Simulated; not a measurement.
Level of theory: DFT PBE, scalar-relativistic, plane waves, PAW.

Settings: cutoff 420 eV, Γ-centred mesh 10×10×4 on the computed 6-atom cell, Gaussian smearing of 0.10 eV; no spin polarisation.

Structure with the computed forces (eV/Å) in the last three columns:

```xyz
6
Lattice="3.7441 0.0000 0.0000 0.0000 3.7441 0.0000 0.0000 0.0000 9.3227" Properties=species:S:1:pos:R:3:forces:R:3 pbc="T T T" pressure_GPa=-0.21
Zr    1.8720    0.0000    2.4851    0.0000    0.0000   -1.5520
Zr    0.0000    1.8720    6.8376    0.0000    0.0000    1.5520
Ge    1.8720    1.8720    0.0000    0.0000    0.0000    0.0000
Ge    0.0000    0.0000    0.0000    0.0000    0.0000    0.0000
Sb    1.8720    0.0000    5.6089    0.0000    0.0000    0.1750
Sb    0.0000    1.8720    3.7138    0.0000    0.0000   -0.1750
```

Stress tensor (GPa, compression positive):

```
 4.18  0.00  0.00
 0.00  4.18  0.00
 0.00  0.00 -9.00
```

Cost: the PBE single point behind this (6 atoms in its input) took 16 s on one thread (processor not recorded). The program was a development build.
